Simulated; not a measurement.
## GdAg: a sweep of one setting

```xyz
2
Lattice="3.6600 0.0000 0.0000 0.0000 3.6600 0.0000 0.0000 0.0000 3.6600" Properties=species:S:1:pos:R:3 pbc="T T T"
Gd    1.8300    1.8300    1.8300
Ag    0.0000    0.0000    0.0000
```

Atoms are numbered in the order listed.

The cell is COD entry 1509358, as deposited and not checked against the literature; nothing was relaxed.

Where the f shell is localised, expect the real compound to differ from this run without U.

The magnetic state is the one reached from the start moments; no search over orders was made, so it needn't be the ground state.

No spin–orbit coupling, which matters for the heavy atoms here.

The calculation used DFT, PBE, all-electron LAPW, scalar-relativistic.

Settings: a Γ-centred 10×10×10 k mesh, Fermi–Dirac smearing of 0.03 eV, basis error target 0.5 meV/atom, spin-polarised from start moments Gd1 7 μB. One setting is then changed at a time.

```
LAPW cutoff (eV)  free energy less the base's (meV/atom)  P (GPa)  moment (μB)
      218 (base)                                     0.0     1.36        7.137
             120                                       ?        ?        7.137
             320                                    -0.1     1.35        7.137
             400                                    -0.1     1.35        7.137
             500                                    -0.1     1.35        7.137
```

(1) Fill in "free energy less the base's (meV/atom)" for the row "120".

(2) Fill in "P (GPa)" for the row "120".

## Answers

(1) 10.9.

(2) 1.46.

Timing: 5 timed runs behind this (inputs of 2 atoms) needed 37 s to 2.9 min of wall time each (median 1.8 min), on one thread (processor not recorded). The program was a development build.
